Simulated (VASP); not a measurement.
The system is LaP.

```xyz
2
Lattice="0.0000 3.0125 3.0125 3.0125 0.0000 3.0125 3.0125 3.0125 0.0000" Properties=species:S:1:pos:R:3 pbc="T T T"
La    0.0000    0.0000    0.0000
P     3.0125    3.0125    3.0125
```

| Property | Result |
| --- | --- |
| Program | VASP 6.6.1 |
| Task | relaxation of cell and atoms |
| Functional | LDA |
| Potentials or basis | VASP PAW LDA potentials, release 64 (La, P) |
| Cutoff | 600 eV |
| k mesh | 8 × 8 × 8 |
| Occupations | fermi-dirac, width 0.05 eV |
| Spin | no spin polarisation |

At the start: pressure -3.2 GPa; volume 27.34 Å³/atom.

Problem. How do energy, volume and symmetry change on relaxing?

Solution. Over 3 steps the energy falls by 12.2 meV/atom and the volume is 26.18 Å³/atom (-4.3 %); space group Fm-3m (No. 225, to 0.05 Å).

Step by step:
```tsv
step	energy change (eV)	largest force (eV/Å)	pressure (GPa)	volume (Å³)
1	0.0000	0.0000	-3.23	54.68
2	-0.0056	0.0000	3.27	50.43
3	-0.0244	0.0000	-0.01	52.35
```

Final structure:
```cif
data_structure
_symmetry_space_group_name_H-M 'P 1'
_symmetry_Int_Tables_number 1
_cell_length_a 4.1991
_cell_length_b 4.1991
_cell_length_c 4.1991
_cell_angle_alpha 60.000
_cell_angle_beta 60.000
_cell_angle_gamma 60.000
_cell_volume 52.35
loop_
_atom_site_label
_atom_site_type_symbol
_atom_site_fract_x
_atom_site_fract_y
_atom_site_fract_z
_atom_site_occupancy
La1 La 0.00000 0.00000 0.00000 1
P1 P 0.50000 0.50000 0.50000 1
```

The LDA cell relaxation behind this (2 atoms in its input) took 61 s of wall time on one MPI rank of Intel Xeon Platinum 8488C (Sapphire Rapids). Launch command: `mpirun -np 1 vasp_std > vasp.out`. The host was shared with other jobs, which can slow a run.
